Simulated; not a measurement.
**Elastic constants of Ti$_{3}$AlC: input and output**

The calculation used DFT LDA, scalar-relativistic, plane waves, PAW.

Launched with:
```bash
dft run input.yaml --threads 2 --pin off --max-ram 7168MiB --backend cpu --events-out ev --progress --plain --runs-dir out
```

Input (bare energies are in eV):
```yaml
crystal:
  lattice:
    - [4.108725139, 0.0, 0.0]
    - [0.0, 4.108725139, 0.0]
    - [0.0, 0.0, 4.108725139]
  atoms:
    - { symbol: Ti, position: [0.5, 0.5, 0.0] }
    - { symbol: Ti, position: [0.5, 0.0, 0.5] }
    - { symbol: Ti, position: [0.0, 0.5, 0.5] }
    - { symbol: Al, position: [0.0, 0.0, 0.0] }
    - { symbol: C, position: [0.5, 0.5, 0.5] }
basis:
  ecutwfc: 420
kpoints:
  mp_grid: { grid: [8, 8, 8] }
hamiltonian:
  xc: lda
scf:
  occupations: { method: fermi_dirac, width: 0.15 }
output:
  forces: true
  stress: true
  eigenvalues: true
elastic:
  mode: relaxed_ion
  amplitude: 0.005
  stencil: two_point
```

From the output:
```
--- Elastic constants: 2 strain directions × 2 members + reference (group order 48) ---
  dense FFT box of the reference and of every strained cell: 30×30×30
  strains applied: 11, 23; error gains: componentwise 1.00 (the most a stress slope's error grows in a printed constant), spectral 1.73 (1 for all six strains in a standard setting)
  C = ∂σ_k/∂η_j (tension-positive GPa; Voigt order 11 22 33 23 13 12):
       343.202     83.600     83.600     -0.000     -0.000     -0.000
        83.600    343.202     83.600     -0.000     -0.000     -0.000
        83.600     83.600    343.202     -0.000     -0.000     -0.000
         0.000     -0.000     -0.000     86.155      0.000     -0.000
         0.000      0.000     -0.000      0.000     86.155     -0.000
        -0.000     -0.000     -0.000      0.000      0.000     86.155
  reference stress σ⁰ (GPa):      0.000      0.000      0.000      0.000     -0.000     -0.000
  C* (energy form; C + prestress term) asymmetry max|C*_kj − C*_jk| = 4.263e-14 GPa — a small one proves nothing (zero by symmetry where the batch's group is 432, −43m or m−3m); a large one is finite-difference/SCF noise where every solve ...
  moduli (Voigt/Reuss/Hill, GPa): K = 170.13/170.13/170.13   G = 103.61/99.54/101.58   E = 254.15   ν = 0.251
  mechanically stable: yes (min eigenvalue of sym C = 86.15 GPa)
  strain η (Voigt 11):  stress-route row diagonal C_11 = 343.20 GPa, energy-path curvature d²(F+E_count+ΔE)/dδ²/Ω₀ = 343.09 GPa
         δ    σ_11 (GPa) F (eV) n_scf n_hpsi n_pw
    -5.000e-3      -1.7532       -8110.1275169      10   42887   1368   relax 0 steps, max|allowed force component| 2.40e-28 eV/Å
     5.000e-3       1.6788       -8110.1275452       8   34250   1382   relax 0 steps, max|allowed force component| 1.12e-29 eV/Å
  strain η (Voigt 23):  stress-route row diagonal C_44 = 86.15 GPa, energy-path curvature d²(F+E_count+ΔE)/dδ²/Ω₀ = 86.14 GPa
         δ    σ_23 (GPa) F (eV) n_scf n_hpsi n_pw
    -5.000e-3      -0.4308       -8110.1289185       8   55751   1376   relax 0 steps, max|allowed force component| 6.31e-29 eV/Å
     5.000e-3       0.4308       -8110.1289185       7   46729   1376   relax 0 steps, max|allowed force component| 1.01e-29 eV/Å
```

It took 67 s on 2 threads of Intel(R) Xeon(R) Processor @ 2.50GHz (Skylake/Cascade Lake), on a shared host, peak memory 0.52 GiB.

In a metal, frequencies and elastic constants depend on the k mesh and the smearing, soft modes and shear constants most.